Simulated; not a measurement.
# Two states of VClO

```
V Cl O
1.0
     3.78398    0.00000    0.00000
     0.00000    6.60695    0.00000
     0.00000    0.00000    7.91832
V Cl O
4 4 4
Direct
  0.00000 0.25000 0.11480
  0.00000 0.75000 0.11480
  0.50000 0.00000 0.88520
  0.50000 0.50000 0.88520
  0.00000 0.00000 0.32790
  0.00000 0.50000 0.32790
  0.50000 0.25000 0.67210
  0.50000 0.75000 0.67210
  0.00000 0.00000 0.95420
  0.00000 0.50000 0.95420
  0.50000 0.25000 0.04580
  0.50000 0.75000 0.04580
```

Level: PBE, with U_eff = 6.36 eV on V d (all-electron-ortho-atomic projectors); 420 eV; 6×3×3 Γ-centred mesh; fermi-dirac occupations (width 0.1 eV); the program, fixed geometry.

State A: V1 up, V2 down, V3 up, V4 down (collinear spin). State B: V1 up, V2 up, V3 up, V4 up (collinear spin).

Compare the two self-consistent states.

They are level within 1 meV an atom.

```csv
state,free energy (meV/atom),largest moment in a small sphere (μB),net moment (μB/cell),gap on mesh (eV),pressure (GPa),largest force (eV/Å)
A,0.5,1.55,0.00,3.59,8.3,0.67
B,0.0,1.56,8.00,3.26,8.3,0.66
```

Origin: a database entry at a rescaled volume. Caveats: an odd or shifted mesh can miss the band edges, so this level's true gap may be smaller.

Cost: of two timed runs behind this (inputs of 12 atoms), the shorter took 52 s of wall time and the longer 57 s, on 2 threads (processor not recorded). The program was a development build.
